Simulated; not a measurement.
**How settings move the results for YbPb**

```xyz
2
Lattice="3.5956 0.0000 0.0000 0.0000 3.5956 0.0000 0.0000 0.0000 4.4430" Properties=species:S:1:pos:R:3 pbc="T T T"
Yb    1.7978    1.7978    2.2215
Pb    0.0000    0.0000    0.0000
```

Atom numbers follow the list: Yb1, Pb2.

The cell is COD entry 1537924, as deposited and not checked against the literature; nothing was relaxed.

Where the f shell is localised, expect the real compound to differ from this run without U.

No spin–orbit coupling, which matters for the heavy atoms here.

Method: DFT, PBE, all-electron LAPW, scalar-relativistic.

Settings: a Γ-centred 9×9×8 k mesh, Fermi–Dirac smearing of 0.05 eV, basis error target 0.25 meV/atom, no spin polarisation. One setting is then changed at a time.

```
                   filling  energy at zero smearing less the base's (meV/atom)  P (GPa)  cutoff chosen (eV)
Fermi–Dirac 0.05 eV (base)                                                 0.0     0.87                 232
               tetrahedron                                                -1.9        –                 232
              cold 0.15 eV                                                   ?        ?                 232
          Gaussian 0.05 eV                                                -0.9     0.87                 232
       Fermi–Dirac 0.28 eV                                                -1.2     1.28                 232
  Methfessel–Paxton 0.2 eV                                                 9.7     0.56                 232
```

**Question.** Give the missing entry: row "cold 0.15 eV", column "P (GPa)".

**Answer.** 0.36.

**Question.** Fill in "energy at zero smearing less the base's (meV/atom)" for the row "cold 0.15 eV".

**Answer.** 18.6.

Cost: 6 timed runs behind this (inputs of 2 atoms) took 61 s to 1.8 min of wall time each (median 90 s), on one thread of Arm Neoverse V1 (where recorded). Launch command of the longest: `dft run input.yaml --threads 1 --pin off --max-ram 3072MiB --backend cpu --events-out ev --progress --plain --runs-dir out`. Some hosts were shared, and the program was a development build.
